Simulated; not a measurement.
Runs of the program on NiS. It takes space group P6_3/mmc (No. 194, hexagonal). Conventional cell: a = 3.425 Å, b = 3.425 Å, c = 5.340 Å, α = 90.00°, β = 90.00°, γ = 120.00°. Ni (site symmetry -3m) has 6 S at 2.39 Å and 2 Ni at 2.67 Å as nearest neighbours. S (site symmetry -6m2) is surrounded by 6 Ni at 2.39 Å.

```csv
task,level,potentials or basis,U,cutoff (eV),points for each segment of the path,hubbard projectors,double counting,gap on the mesh (eV),pressure (GPa),moment (μB)
band structure,PBE,NC with PseudoDojo standard (PBE files),-,1400,14,-,-,none,-1.7,0.00
density of states,PBE,built-in PAW,-,420,-,-,-,none,-1.7,0.00
density of states,r2SCAN,built-in PAW,-,500,-,-,-,0.71,(a),0.00
band structure,PBEsol+U,built-in PAW,Ni d U = 2 eV,420,14,ortho-atomic (the default),fll (the default),-,-3.1,0.00
single point,PBE,built-in PAW,-,500,-,-,-,none,-1.7,0.00
```

Alike in all rows: spin collinear, ferromagnetic start; cell as given; k mesh 9 × 9 × 5; smearing fermi-dirac 0.05 eV.

Q: Fill in the values left out.

A: (a) 4.2.

Caveats: the starting moments weren't kept; the magnetic or orbital state may not be the lowest (some runs); the PAW data sets come from PBE, with cores solved anew for the run's functional, which leaves a small shift of forces and pressure (some runs); odd divisions of the mesh miss points on the zone boundary, where band edges often lie, so the gap on the mesh can be too wide (some runs).

A k mesh can miss the band edges.

A gap of «none» marks a metal or a gap under the smearing width.

Run times: 5 timed runs behind this (inputs of 4 atoms) took 7.5 s to 1.9 min of wall time each (median 54 s), on 2 threads of Arm Neoverse V1. For example: PBE single point, 7.5 s; PBEsol+U band structure, 54 s; PBE band structure, 54 s. Launch command: `dft run input.yaml --threads 2 --pin off --max-ram 5120MiB --backend cpu --events-out ev --progress --plain --runs-dir out`. Each time covers all that its run computed. The hosts were shared, so the times are rough. The program was a development build.
